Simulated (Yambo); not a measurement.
Here is a Yambo 5.3.0 calculation.

The input g0w00.in:

```
gw0
dyson
el_el_corr
rim_cut
HF_and_locXC
ppa
em1d
RandQpts= 1000000
RandGvec= 50 RL
EXXRLvcs= 84 Ry
VXCRLvcs= 84 Ry
Chimod= "HARTREE"
% BndsRnXp
 1 | 159 |
%
NGsBlkXp= 12 Ry
% LongDrXp
 1 | 1 | 1 |
%
PPAPntXp= 27.21138 eV
% GbndRnge
 1 | 159 |
%
GTermKind= "BG"
DysSolver= "n"
ExtendOut
% QPkrange
 1 | 1 | 7 | 12 |
 2 | 2 | 7 | 12 |
 9 | 9 | 7 | 12 |
%
```

scf.in

```
&CONTROL
  calculation = 'scf'
  prefix = 'pwscf'
  outdir = './tmp'
  pseudo_dir = './pseudo'
/
&SYSTEM
  ibrav = 0
  nat = 2
  ntyp = 2
  ecutwfc = 84
  nbnd = 15
  occupations = 'smearing'
  smearing = 'fd'
  degauss = 0.00367493
  force_symmorphic = .true.
/
&ELECTRONS
  conv_thr = 4d-10
  electron_maxstep = 120
  mixing_beta = 0.5
/
ATOMIC_SPECIES
Ti    47.8670 Ti.upf
S     32.0600 S.upf
CELL_PARAMETERS angstrom
   3.2671707815    0.0000000000    0.0000000000
  -1.6335853908    2.8294528953    0.0000000000
   0.0000000000    0.0000000000    3.2170621100
ATOMIC_POSITIONS crystal
Ti     0.6666666667    0.3333333333    0.0000000000
S      0.0000000000    0.0000000000    0.5000000000
K_POINTS automatic
12 12 8 0 0 0
```

Contents of nscf.in:

```
&CONTROL
  calculation = 'nscf'
  prefix = 'pwscf'
  outdir = './tmp'
  pseudo_dir = './pseudo'
/
&SYSTEM
  ibrav = 0
  nat = 2
  ntyp = 2
  ecutwfc = 84
  nbnd = 159
  occupations = 'smearing'
  smearing = 'fd'
  degauss = 0.00367493
  force_symmorphic = .true.
/
&ELECTRONS
  conv_thr = 1d-08
  diago_full_acc = .true.
  diago_thr_init = 1d-06
/
ATOMIC_SPECIES
Ti    47.8670 Ti.upf
S     32.0600 S.upf
CELL_PARAMETERS angstrom
   3.2671707815    0.0000000000    0.0000000000
  -1.6335853908    2.8294528953    0.0000000000
   0.0000000000    0.0000000000    3.2170621100
ATOMIC_POSITIONS crystal
Ti     0.6666666667    0.3333333333    0.0000000000
S      0.0000000000    0.0000000000    0.5000000000
K_POINTS automatic
3 3 4 0 0 0
```

Potentials or basis: PseudoDojo 0.4.1 SR PBEsol standard.

Run with:

```console
$ OMP_NUM_THREADS=1 pw.x -in scf.in > scf.out
$ OMP_NUM_THREADS=1 pw.x -in nscf.in > nscf.out
$ cd tmp/pwscf.save; p2y; mv SAVE ../..; cd ../..
$ OMP_NUM_THREADS=1 yambo
$ OMP_NUM_THREADS=1 yambo -F g0w00.in -J g0w00 -C g0w00_out
```

Question: What does it give for the band gap on the k mesh, mean-field level?

Answer: None (metal or under the smearing width).

Quasiparticle terms (eV):
```tsv
k point	band	Kohn-Sham level	Vxc	Σx	Σc	Z	result
(0.000, 0.000, 0.000)	7	-3.27	-14.74	-17.22	1.98	0.67	-3.61
(0.000, 0.000, 0.000)	8	-2.85	-13.86	-16.58	1.97	0.77	-3.43
(0.000, 0.000, 0.000)	9	-2.29	-15.58	-15.24	-0.17	0.75	-2.15
(0.000, 0.000, 0.000)	10	1.17	-20.25	-12.81	-6.86	0.73	1.58
(0.000, 0.000, 0.000)	11	1.17	-20.25	-12.81	-6.86	0.73	1.58
(0.000, 0.000, 0.000)	12	2.50	-18.36	-12.08	-6.19	0.73	2.57
(0.000, 0.000, 0.250)	7	-2.98	-14.89	-17.22	1.85	0.76	-3.34
(0.000, 0.000, 0.250)	8	-2.98	-14.89	-17.22	1.85	0.76	-3.34
(0.000, 0.000, 0.250)	9	0.04	-17.65	-13.20	-4.22	0.75	0.20
(0.000, 0.000, 0.250)	10	0.04	-18.39	-13.10	-4.88	0.74	0.35
(0.000, 0.000, 0.250)	11	0.04	-18.39	-13.10	-4.88	0.74	0.35
(0.000, 0.000, 0.250)	12	2.66	-18.89	-12.08	-6.71	0.56	2.67
(0.333, 0.333, -0.500)	7	-6.30	-13.76	-17.67	3.34	0.67	-6.68
(0.333, 0.333, -0.500)	8	-4.90	-13.44	-17.13	2.88	0.77	-5.52
(0.333, 0.333, -0.500)	9	-0.28	-15.47	-15.16	-0.30	0.75	-0.28
(0.333, 0.333, -0.500)	10	1.97	-20.79	-13.12	-7.16	0.71	2.33
(0.333, 0.333, -0.500)	11	2.21	-20.71	-12.62	-7.56	0.72	2.59
(0.333, 0.333, -0.500)	12	3.15	-20.98	-13.31	-7.33	0.68	3.38
```

Caveat: the k mesh is coarse (spacing up to 0.74 Å⁻¹), so the values aren't converged; the plasmon-pole model is rough for a metal; the ground state has no gap, which makes the many-body step unreliable; this version prints the column dSc/dw multiplied by 27.2; the terminator is approximate in this version, by hundredths of an eV.

Run time: the Yambo run behind this (2 atoms in its input) needed 3.6 min (wall time) on one thread of Intel Xeon Platinum 8488C (Sapphire Rapids). The host was shared with other jobs. The ground-state run before it isn't counted.
